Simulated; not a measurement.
## InSe: equation of state with PBE

Crystal: InSe.

```
In Se
1.0
     2.00000    1.15470    8.44000
    -2.00000    1.15470    8.44000
     0.00000   -2.30940    8.44000
In Se
2 2
Cartesian
  0.0000 0.0000 22.4994
  0.0000 0.0000 0.0000
  0.0000 0.0000 4.3525
  0.0000 0.0000 9.7102
```

- Program: an electronic-structure code
- Task: equation of state
- Functional: PBE
- Potentials or basis: all-electron LAPW, scalar-relativistic
- Basis error allowed: 0.001 eV/atom
- k mesh: 8 × 8 × 8
- Occupations: fermi-dirac, width 0.05 eV
- Spin: no spin polarisation

| Property | Result |
| --- | --- |
| Equilibrium volume | 30.90 Å³/atom (rough: see the caveat) |
| Bulk modulus at fixed shape and positions | 44 GPa (rough) |

Energy against volume, from the lowest point:
```tsv
volume (Å³/atom)	energy (meV/atom)
27.483	64.41
28.068	42.52
28.652	25.75
29.237	13.57
29.822	5.49
30.406	1.09
30.991	0.00
```

All runs of the series together: 11 min on 2 threads of Intel(R) Xeon(R) Processor @ 2.70GHz, on a shared host.

Caveat: the minimum lies near or beyond the end of the volumes run; the cell was scaled at fixed shape and fractional positions, which overstates the stiffness of a crystal with free parameters, most of all of layers and chains.
